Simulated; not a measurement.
# CsPb2Cl5: relaxation and properties, part 4 of 4

The task, for CsPb2Cl5: find the equilibrium cell and compute bands, density of states and charges.

DFT PBE, scalar-relativistic, plane waves, PAW.

## 5. Static run: bands, density of states and charges

File input.yaml:

```yaml
crystal:
  lattice:
    - [-4.1145423203, 4.1145423203, 7.748696195]
    - [4.1145423203, -4.1145423203, 7.748696195]
    - [4.1145423203, 4.1145423203, -7.748696195]
  atoms:
    - { symbol: Cs, position: [0.25, 0.25, 0.0] }
    - { symbol: Cs, position: [0.75, 0.75, 0.0] }
    - { symbol: Pb, position: [0.3309222149, 0.1690777851, 0.5] }
    - { symbol: Pb, position: [0.1690777851, 0.6690777851, 0.8381555702] }
    - { symbol: Pb, position: [0.6690777851, 0.8309222149, 0.5] }
    - { symbol: Pb, position: [0.8309222149, 0.3309222149, 0.1618444298] }
    - { symbol: Cl, position: [0.2751441317, 0.466303194, 0.5] }
    - { symbol: Cl, position: [0.466303194, 0.966303194, 0.1911590624] }
    - { symbol: Cl, position: [0.966303194, 0.7751441317, 0.5] }
    - { symbol: Cl, position: [0.7751441317, 0.2751441317, 0.8088409377] }
    - { symbol: Cl, position: [0.2248558683, 0.7248558683, 0.1911590624] }
    - { symbol: Cl, position: [0.033696806, 0.2248558683, 0.5] }
    - { symbol: Cl, position: [0.533696806, 0.033696806, 0.8088409377] }
    - { symbol: Cl, position: [0.7248558683, 0.533696806, 0.5] }
    - { symbol: Cl, position: [0.0, 0.0, 0.0] }
    - { symbol: Cl, position: [0.5, 0.5, 0.0] }
basis:
  ecutwfc: 420
kpoints:
  mp_grid: { grid: [4, 4, 4] }
  band_path:
    path:
      - [[0.0, 0.0, 0.0], [0.0, 0.0, 0.5], [0.25, 0.25, 0.25], [0.0, 0.5, 0.0], [0.0, 0.0, 0.0], [0.5, 0.5, -0.5], [0.32048972, 0.67951028, -0.32048972]]
      - [[-0.32048972, 0.32048972, 0.32048972], [0.0, 0.0, 0.0]]
      - [[0.0, 0.0, 0.5], [-0.14097945, 0.14097945, 0.5]]
      - [[0.5, 0.5, -0.14097945], [0.5, 0.5, -0.5]]
    npoints: 10
hamiltonian:
  xc: pbe
scf:
  occupations: { method: gaussian, width: 0.02 }
  n_extra_bands: 40
output:
  forces: true
  stress: true
  eigenvalues: true
  populations: true
  dos: { projected: true, de: 0.02, nscf_kmesh: { grid: [6, 6, 6] } }
  bader: false
  write_density: true
  write_potential: true
  elf: true
  volumetric_format: npy
```

Command:

```sh
> dft run input.yaml --threads 8 --pin off --max-ram 22528MiB --backend cpu --events-out ev --progress --plain --runs-dir out
```

The program printed:

```text
Warning: RAYON_NUM_THREADS=8 ignored (pool sized by the plan → 8); use --threads N
scf.n_extra_bands = 40 over 72 filled bands (N_el = 144.0): the run solves 112 bands
Engine: dft, x86_64-unknown-linux-gnu
Pseudopotentials: kind: paw
Pseudopotential: Cs, paw, valence charge 9, recommended cutoff 420 eV (normal), Cs.paw
Pseudopotential: Pb, paw, valence charge 14, recommended cutoff 420 eV (normal), Pb.paw
Pseudopotential: Cl, paw, valence charge 7, recommended cutoff 420 eV (normal), Cl.paw
Functional definition: PBE
  parameter kappa = 0.804
  parameter beta = 0.06672455060314922
  exchange = pbe_x(kappa = kappa, mu = beta*pi^2/3)
  correlation = pbe_c(beta = beta)
Crystal: 16 atoms, lattice volume = 524.725 Å³
Basis set: ecut = 420 eV, 10293 PW (Γ), exchange–correlation on 144×144×144 points (8 copies of the dense FFT grid, shifted against one another)
Bands: 112, of which v1, the nominal top of the filled ones, is band 72 counted from 1 (71 counted from 0)
Symmetry: 16 space group operations
Space group: I4/mcm (ITA 140), of the structure as read, at distance tolerance 8.1e-5 Å
k-points: 13 of 64
Non-local potential: Cs, projectors of the file, l = 0: 3, l = 1: 2, l = 2: 2, l = 3: 2
Non-local potential: Pb, projectors of the file, l = 0: 2, l = 1: 2, l = 2: 2, l = 3: 2
Non-local potential: Cl, projectors of the file, l = 0: 2, l = 1: 2, l = 2: 2
PAW form: soft (Blöchl's): semilocal exchange-correlation on the pseudo side does not see the compensation charge
PAW one-centre angular grid: Cs, 194 points (default); XC on 64 Gauss nodes
PAW one-centre angular grid: Pb, 590 points (default); XC on 64 Gauss nodes
PAW one-centre angular grid: Cl, 110 points (default); XC on 64 Gauss nodes
Initial density: superposition of atomic densities (neutral atoms: chi_scale 0, normalization atom), corrected by the library's trained network
Initial wavefunctions: pseudopotential atomic-orbital guess
Functional: x = pbe(κ = 0.804, μ = 0.2195149727645171), c = pbe(β = 0.06672455060314922)
SCF iter   1: F=—  HF=-69784.631892 eV  |F-HF|=—  |Δ(HF+E_count)|=         —  Δρ=7.92e-4  dr2=5.94e-3  ethr=1.77e-3  ⟨swp⟩=7.2  Hψ=7141  notcnv=0  defer=252
preconditioner: auto → Resta (q_TF=auto, 2.199 Å⁻¹)  ε∞=2.5  [insulator: Δε(μ)=3.863 eV  Ē_g=15.803 eV  σ=0.020 eV  W_gap=1.00  n_scr=96 (ndim 8)  ℏωp=19.5 eV  f_vac=0.106  D(μ)=0.00/eV (n_scr^D=0)  ε∞_Penn≈2.5]
SCF iter   2: F=—  HF=-69784.627815 eV  |F-HF|=—  |Δ(HF+E_count)|=   4.08e-3  Δρ=4.08e-4  dr2=9.94e-4  ethr=4.12e-6  ⟨swp⟩=2.2  Hψ=2693  notcnv=0  defer=429
SCF iter   3: F=—  HF=-69784.628093 eV  |F-HF|=—  |Δ(HF+E_count)|=   2.77e-4  Δρ=1.55e-4  dr2=1.55e-4  ethr=6.90e-7  ⟨swp⟩=2.0  Hψ=1937  notcnv=0  defer=429
SCF iter   4: F=—  HF=-69784.628180 eV  |F-HF|=—  |Δ(HF+E_count)|=   8.77e-5  Δρ=4.77e-5  dr2=1.89e-5  ethr=1.08e-7  ⟨swp⟩=2.0  Hψ=1598  notcnv=0  defer=429
SCF iter   5: F=—  HF=-69784.627916 eV  |F-HF|=—  |Δ(HF+E_count)|=   2.64e-4  Δρ=1.39e-5  dr2=1.52e-6  ethr=1.31e-8  ⟨swp⟩=2.0  Hψ=1799  notcnv=0  defer=429
SCF iter   6: F=-69784.627917 eV  HF=-69784.627917 eV  |F-HF|=9.33e-9  |Δ(HF+E_count)|=   5.52e-7  Δρ=3.50e-6  dr2=9.41e-8  ethr=6.94e-11  ⟨swp⟩=18.4  Hψ=14285  notcnv=0
SCF 1 converged in 6 iterations: F = -69784.627917 eV  dr2 = 9.41e-8
NSCF: frozen V_eff on 94 k-points
NSCF: frozen V_eff on 30 k-points
SCF converged after 6 iterations
Free energy (F): -69784.627917 eV
Harris-Foulkes:  -69784.627917 eV  (|F-HF|=9.33e-9)
Internal energy: -69784.627917 eV  (E = F + TS)
E sigma→0 (E₀):  -69784.627917 eV
Fermi energy:    4.571467 eV
--- Per-component energies (eV) ---
  E_band       = -761.146263
  E_kinetic    = 3035.529404
  E_local      = -9930.246137  (includes V_loc(G=0)·N_el)
  E_nonlocal   = 1745.128067
  E_hartree    = 3858.882367
  E_xc         = -2305.069607
  E_vxc        = -2003.978549  (∫ρ·V_xc dr)
  E_paw        = -58334.823646  (= ΣΔE_a)
  E_vpaw       = -1325.340059  (= ΣTr[D̂ρ^β])
  E_aug_tail   = 0.001085  (compensation charges beyond the density's cutoff)
  E_ewald      = -7854.029451
  E_smearing   = -0.000000  (= −TS)
  E_closure    = -0.000000  (closes the sum)
  Σ components = -69784.627917   (vs F -69784.627917, Δ=0.00e0)
--- Forces (eV/Å), atoms counted from 1 ---
  atom   1  Cs     0.00000000     0.00000000     0.00000000
  atom   2  Cs    -0.00000000    -0.00000000     0.00000000
  atom   3  Pb     0.00009292    -0.00009292     0.00000000
  atom   4  Pb     0.00009292     0.00009292     0.00000000
  atom   5  Pb    -0.00009292     0.00009292     0.00000000
  atom   6  Pb    -0.00009292    -0.00009292     0.00000000
  atom   7  Cl    -0.00038989     0.00038989     0.00041912
  atom   8  Cl    -0.00038989    -0.00038989     0.00041912
  atom   9  Cl     0.00038989    -0.00038989     0.00041912
  atom  10  Cl     0.00038989     0.00038989     0.00041912
  atom  11  Cl    -0.00038989    -0.00038989    -0.00041912
  atom  12  Cl    -0.00038989     0.00038989    -0.00041912
  atom  13  Cl     0.00038989     0.00038989    -0.00041912
  atom  14  Cl     0.00038989    -0.00038989    -0.00041912
  atom  15  Cl     0.00000000    -0.00000000    -0.00000000
  atom  16  Cl     0.00000000     0.00000000     0.00000000
  max |Σ_I F_I| component: 1.52e-18 eV/Å
--- Stress (GPa, compression-positive) ---
        0.000177      -0.000000      -0.000000
       -0.000000       0.000177      -0.000000
        0.000000       0.000000       0.003441
  P = ⅓ Tr σ = 0.0013 GPa (0.013 kbar)
--- Band table (eV; the first three rows and the last of 13) ---
  k-point 0: bands = ["-16.5039", "-16.5002", "-12.7459", "-12.7411", "-12.6947", "-12.6947", "-12.6898", "-12.6829", "-12.6829", "-12.6589", "-12.6589", "-12.6573", "-12.6521", "-12.6447", "-12.6443", "-12.6401", "-12.6392", "-12.6392", "-12.6384", "-12.6250", "-12.5995", "-12.5995", "-10.8829", "-10.5261", "-10.3096", "-10.2676", "-10.2676", "-10.2614", "-10.1263", "-10.0495", "-10.0495", "-10.0276", "-3.8890", "-3.8226", "-3.8226", "-3.4408", "-3.3653", "-3.3461", "-3.3445", "-3.3445", "-3.3035", "-3.3035", "-0.1597", "-0.1597", "0.2617", "0.2784", "0.5821", "0.6997", "0.9636", "0.9875", "0.9875", "1.1781", "1.5438", "1.5438", "1.5684", "1.6266", "1.6266", "1.6766", "1.7887", "1.7887", "1.8064", "1.8543", "1.9166", "1.9166", "1.9313", "1.9776", "1.9776", "1.9794", "2.1883", "2.2720", "2.4306", "2.4306", "6.5126", "6.7186", "6.8591", "7.0055", "7.0825", "7.6469", "7.6469", "8.1475", "8.2549", "8.2549", "8.7712", "8.7712", "9.1722", "9.6094", "9.8237", "10.2228", "10.4952", "10.4952", "10.6890", "10.8046", "10.8046", "11.0910", "11.1702", "11.4538", "11.5651", "11.5651", "11.6858", "12.1553", "12.2980", "12.2980", "12.4548", "12.6716", "12.9682", "12.9682", "13.1455", "13.3217", "13.4955", "13.6463", "13.6463", "13.6803"]
  k-point 1: bands = ["-16.5030", "-16.5011", "-12.7380", "-12.7320", "-12.7110", "-12.6993", "-12.6955", "-12.6939", "-12.6852", "-12.6646", "-12.6536", "-12.6511", "-12.6495", "-12.6433", "-12.6430", "-12.6393", "-12.6377", "-12.6350", "-12.6281", "-12.6269", "-12.6020", "-12.5989", "-10.8082", "-10.6254", "-10.3780", "-10.3110", "-10.2110", "-10.1590", "-10.1192", "-10.1133", "-10.0452", "-10.0063", "-3.9243", "-3.8754", "-3.6373", "-3.5050", "-3.3681", "-3.3516", "-3.3443", "-3.3377", "-3.3120", "-3.2777", "-0.1146", "0.0844", "0.3746", "0.3842", "0.4810", "0.6035", "0.7087", "0.7412", "1.0833", "1.1678", "1.2014", "1.2884", "1.5721", "1.5963", "1.6224", "1.6908", "1.7327", "1.7931", "1.8042", "1.8486", "1.9229", "1.9722", "1.9767", "2.0204", "2.0752", "2.1492", "2.2123", "2.3395", "2.4231", "2.5896", "6.5575", "6.8890", "6.9890", "7.2513", "7.4795", "7.4851", "7.5753", "7.7180", "8.0286", "8.2841", "8.4171", "8.6464", "9.6994", "9.7189", "10.0326", "10.2976", "10.3177", "10.4095", "10.6004", "10.6043", "10.6946", "11.0614", "11.1196", "11.3293", "11.3639", "11.7386", "12.0371", "12.2781", "12.3782", "12.6154", "12.6553", "12.6662", "12.8745", "12.9117", "12.9612", "13.0065", "13.4832", "13.4886", "13.5275", "13.6317"]
  k-point 2: bands = ["-16.5021", "-16.5020", "-12.7311", "-12.7311", "-12.7033", "-12.7030", "-12.6958", "-12.6957", "-12.6930", "-12.6929", "-12.6458", "-12.6458", "-12.6413", "-12.6413", "-12.6410", "-12.6410", "-12.6322", "-12.6322", "-12.6322", "-12.6322", "-12.5978", "-12.5978", "-10.6901", "-10.6857", "-10.4392", "-10.4194", "-10.1602", "-10.1376", "-10.0906", "-10.0849", "-10.0408", "-10.0367", "-3.9783", "-3.9725", "-3.4025", "-3.3803", "-3.3799", "-3.3481", "-3.3440", "-3.3421", "-3.3408", "-3.3198", "-0.1119", "-0.0663", "0.2018", "0.2682", "0.5699", "0.6634", "0.6924", "0.7306", "0.8228", "1.0340", "1.4514", "1.5023", "1.5861", "1.6157", "1.6303", "1.6772", "1.6860", "1.7473", "1.7524", "1.7687", "1.8155", "1.9498", "2.0871", "2.0937", "2.1274", "2.1663", "2.4317", "2.4370", "2.4666", "2.5141", "6.4935", "6.5183", "7.0964", "7.1765", "7.3172", "7.3766", "7.7671", "7.8272", "8.2490", "8.4016", "8.5054", "8.5316", "9.6322", "9.9674", "10.0581", "10.2534", "10.4205", "10.4940", "10.6368", "10.8584", "10.9200", "11.0804", "11.0910", "11.1261", "11.3167", "11.3690", "11.9608", "11.9973", "12.3238", "12.3811", "12.4229", "12.5578", "12.7656", "12.7941", "13.1401", "13.2300", "13.3823", "13.5315", "13.9377", "13.9660"]
  k-point 12: bands = ["-16.5037", "-16.5004", "-12.7459", "-12.7410", "-12.6945", "-12.6945", "-12.6898", "-12.6830", "-12.6830", "-12.6589", "-12.6589", "-12.6572", "-12.6522", "-12.6447", "-12.6443", "-12.6401", "-12.6392", "-12.6392", "-12.6384", "-12.6249", "-12.5995", "-12.5995", "-10.8856", "-10.5232", "-10.3122", "-10.2816", "-10.2816", "-10.2712", "-10.1167", "-10.0342", "-10.0342", "-10.0249", "-3.8912", "-3.7894", "-3.7894", "-3.4822", "-3.4108", "-3.3516", "-3.3516", "-3.3421", "-3.3421", "-3.2498", "-0.1766", "-0.1766", "0.2531", "0.2841", "0.6358", "0.8164", "0.9822", "0.9874", "0.9943", "0.9943", "1.4062", "1.4969", "1.4969", "1.6232", "1.6232", "1.7047", "1.7468", "1.8208", "1.8247", "1.8495", "1.8495", "1.8710", "1.8710", "2.0614", "2.0614", "2.1938", "2.3025", "2.3202", "2.4384", "2.4384", "6.4942", "6.5326", "6.6303", "6.9614", "7.1865", "7.6818", "7.6818", "8.1721", "8.2378", "8.2378", "8.7085", "8.7085", "9.6975", "10.0529", "10.0799", "10.2835", "10.3935", "10.3935", "10.7004", "10.9875", "10.9995", "10.9995", "11.1287", "11.2725", "11.3252", "11.7028", "11.7028", "11.9424", "12.3692", "12.3692", "12.3796", "12.4069", "12.4069", "12.4584", "12.7500", "12.7500", "13.1457", "13.2342", "13.5843", "13.7582"]
--- Löwdin populations: 16 sites ---
  site symbol       q [e]
     0     Cs      8.2140
     1     Cs      8.2140
     2     Pb     13.2118
     3     Pb     13.2118
     4     Pb     13.2118
     5     Pb     13.2118
     6     Cl      7.4390
     7     Cl      7.4390
     8     Cl      7.4390
     9     Cl      7.4390
    10     Cl      7.4390
    11     Cl      7.4390
    12     Cl      7.4390
    13     Cl      7.4390
    14     Cl      7.4025
    15     Cl      7.4025
  spilling = 0.002834 (of n_electrons = 144.000000)
```

Wall time 80 s (8 threads of Intel Xeon at 2.50GHz (Skylake/Cascade Lake), shared host); peak memory 4.3 GiB.

Per atom:

```csv
atom,Löwdin electrons
Cs1,8.21
Cs2,8.21
Pb3,13.21
Pb4,13.21
Pb5,13.21
Pb6,13.21
Cl7,7.44
Cl8,7.44
Cl9,7.44
Cl10,7.44
Cl11,7.44
Cl12,7.44
Cl13,7.44
Cl14,7.44
Cl15,7.40
Cl16,7.40
```

The Löwdin counts miss 0.41 of the 144 electrons, which the atomic orbitals do not span, so they are no charges.

From bands.tsv, the levels nearest the gap at the path's corners, in eV from the valence-band top:

| point | band 69 | band 70 | band 71 | band 72 | band 73 | band 74 | band 75 | band 76 |
| --- | --- | --- | --- | --- | --- | --- | --- | --- |
| Γ | -0.46 | -0.38 | -0.22 | -0.22 | 3.86 | 4.07 | 4.21 | 4.35 |
| X | -0.22 | -0.21 | -0.19 | -0.14 | 3.84 | 3.87 | 4.44 | 4.52 |
| P | -0.21 | -0.21 | -0.16 | -0.16 | 3.85 | 3.85 | 4.53 | 4.53 |
| N | -0.48 | -0.48 | -0.02 | -0.02 | 4.38 | 4.38 | 4.48 | 4.48 |
| Γ | -0.46 | -0.38 | -0.22 | -0.22 | 3.86 | 4.07 | 4.21 | 4.35 |
| M | -0.35 | -0.33 | -0.21 | -0.21 | 3.84 | 3.88 | 3.98 | 4.31 |
| S | -0.46 | -0.39 | -0.05 | -0.02 | 4.22 | 4.32 | 4.35 | 4.49 |
| S0 | -0.46 | -0.39 | -0.05 | -0.02 | 4.22 | 4.32 | 4.35 | 4.49 |
| Γ | -0.46 | -0.38 | -0.22 | -0.22 | 3.86 | 4.07 | 4.21 | 4.35 |
| X | -0.22 | -0.21 | -0.19 | -0.14 | 3.84 | 3.87 | 4.44 | 4.52 |
| R | -0.43 | -0.21 | -0.19 | -0.03 | 3.88 | 4.02 | 4.39 | 4.60 |
| G | -0.43 | -0.21 | -0.19 | -0.03 | 3.88 | 4.02 | 4.39 | 4.60 |
| M | -0.35 | -0.33 | -0.21 | -0.21 | 3.84 | 3.88 | 3.98 | 4.31 |

Highest filled and lowest empty level along the path:

```
distance (1/Å)  highest filled (eV)  lowest empty (eV)
          0.00                -0.22               3.86
          0.22                -0.11               3.92
          0.43                -0.06               3.87
          0.58                -0.14               3.84
          0.66                -0.15               3.85
          0.74                -0.16               3.85
          0.90                -0.07               3.97
          1.05                -0.02               4.27
          1.21                -0.04               4.33
          1.38                -0.15               4.04
          1.56                -0.22               3.86
          1.72                -0.22               3.85
          1.88                -0.21               3.84
          2.02                -0.19               3.87
          2.13                -0.10               4.01
          2.24                -0.02               4.22
          2.38                -0.02               4.31
          2.58                -0.16               4.03
          2.73                -0.14               3.84
          2.79                -0.10               3.85
          2.85                -0.05               3.87
          2.92                -0.01               3.90
          3.07                -0.04               3.93
          3.23                -0.20               3.85
```

States per cell in windows of 1 eV, from dos.tsv and pdos.tsv (zero at the valence-band top):

```csv
from,to,total,Cs 5p,Pb 6s,Pb 6p,Cl 3p
-6,-5,7.55,7.06,0.28,0.02,0.15
-5,-4,0.00,0.00,0.00,0.00,0.00
-4,-3,0.00,0.00,0.00,0.00,0.00
-3,-2,11.66,0.05,0.08,2.26,9.02
-2,-1,17.97,0.10,0.16,1.37,15.96
-1,0,30.10,0.09,1.15,0.33,28.24
0,1,0.27,0.00,0.04,0.01,0.23
1,2,0.00,0.00,0.00,0.00,0.00
2,3,0.00,0.00,0.00,0.00,0.00
3,4,1.35,0.00,0.00,1.07,0.13
4,5,10.91,0.01,0.07,7.93,1.76
5,6,11.36,0.00,0.03,8.27,1.97
6,7,0.66,0.00,0.01,0.30,0.08
7,8,14.92,0.00,0.02,0.35,0.30
8,9,10.87,0.00,0.00,0.17,0.14
```

Below -6 eV lie 76 or so more states.

Axes a, b and c in the maps are those of this run's conventional cell (a, b, c = 8.229, 8.229, 15.497 Å).

Density in a lattice plane of the grid's cell (edges 8.23 and 15.50 Å, at 0.154 of the third edge), which holds Pb and Cl.

Ten even steps from ' ' (0.00 e/Å³) to '@' (9.29 e/Å³):
```
                ..      
        ....            
        ....            
                        
                        
                        
              ....      
              ....      
        ..              
      ::@@::            
        ..              
              ....      
              ....      
                        
                        
                        
        ....            
        ....            
                ..      
              ::@@::    
```
Columns run along the first of these edges and rows up along the second, over one cell in 12 and 20 even steps from the bottom left corner. Atoms in the plane (fractional): Pb at (0.67, 0.00), Pb at (0.33, 0.50), Cl at (0.35, 0.12), Cl at (0.65, 0.62), Cl at (0.35, 0.88), Cl at (0.65, 0.38).

ELF in the same plane.

Ten even steps from ' ' (0.00) to '@' (0.87):
```
--..  ==%%##..======  ..
    --@@**@@**  ....::..
    ==@@%%@@##    ..::  
++--  **%%##::        ..
@@##                  ##
++..        ::##%%**  --
    ::..    ##@@%%@@==  
  ..::....  **@@**@@--  
--..  ======..##%%==  ..
**--..--  ==::      ..::
--..  ======..##%%==  ..
  ..::....  **@@**@@--  
    ::..    ##@@%%@@==  
++..        ::##%%**  --
@@##                  ##
++--  **%%##::        ..
    --@@%%@@##    ..::  
    --@@**@@**  ....::..
--..  ==%%##..======  ..
**::..      ::==  --..--
```
Columns run along the first of these edges and rows up along the second, over one cell in 12 and 20 even steps from the bottom left corner. Atoms in the plane (fractional): Pb at (0.67, 0.00), Pb at (0.33, 0.50), Cl at (0.35, 0.12), Cl at (0.65, 0.62), Cl at (0.35, 0.88), Cl at (0.65, 0.38).

Both are smooth fields of the valence electrons: close to the nuclei they are not physical.

Outside the cores ELF peaks at 0.89 in the shell around Cl, 0.8 Å from Cl.

## 6. Outcome

The summary covers parts 1 to 4. Changes of volume or cell count from the first structure of part 1.

```
                                                               quantity                                                                       value
                                            relaxed cell (conventional)  a = 8.229 Å, b = 8.229 Å, c = 15.497 Å, α = 90.00°, β = 90.00°, γ = 90.00°
                                                   space group (0.01 Å)                                                            I4/mcm (No. 140)
                                                                 volume                                                               32.80 Å³/atom
formation energy (elements from runs with the same settings, not shown)                                                               -1.44 eV/atom
                                                                    gap                                               3.84 eV, indirect on the path
```

**Reading.** The relaxed volume is 8.6 % larger than at the start. Against the measured lattice constant a of CsPb2Cl5, 8.1187 Å (300 K; “High-Pressure Structural and Optical Studies of Pure Low-Dimensional Cesium Lead Chlorides CsPb2Cl5 and Cs4PbCl6”, 2024, pmc:11061828), the calculated 8.229 Å is off by +1.4 %. Measured lattice constant c of CsPb2Cl5: 14.7489 Å (300 K; “High-Pressure Structural and Optical Studies of Pure Low-Dimensional Cesium Lead Chlorides CsPb2Cl5 and Cs4PbCl6”, 2024, pmc:11061828). This calculation gives 15.497 Å (+5.1 %). So large a difference can come from the functional (as between layers that it hardly binds), but also from another choice of axes, another phase or a misread value. That is the cell relaxed with PBE, without thermal expansion or zero-point motion. This level has no dispersion term, which layered crystals need along their stacking axis. The gap is 3.84 eV, with the valence top between S0 and Γ and the conduction bottom at X on the path. Of the projected weight, the top eV of the valence band is Cl 3p (94 %), and the lowest eV of the conduction band Pb 6p (77 %). Against the measured direct gap of CsPb2Cl5, 4.269 eV (direct; “High-Pressure Structural and Optical Studies of Pure Low-Dimensional Cesium Lead Chlorides CsPb2Cl5 and Cs4PbCl6”, 2024, pmc:11061828), the calculated 3.91 eV is off by -0.36 eV. It is a Kohn-Sham gap, without spin-orbit coupling. Semilocal functionals usually fall short of measured gaps. These runs have no spin-orbit coupling; with Pb it would split and shift bands.
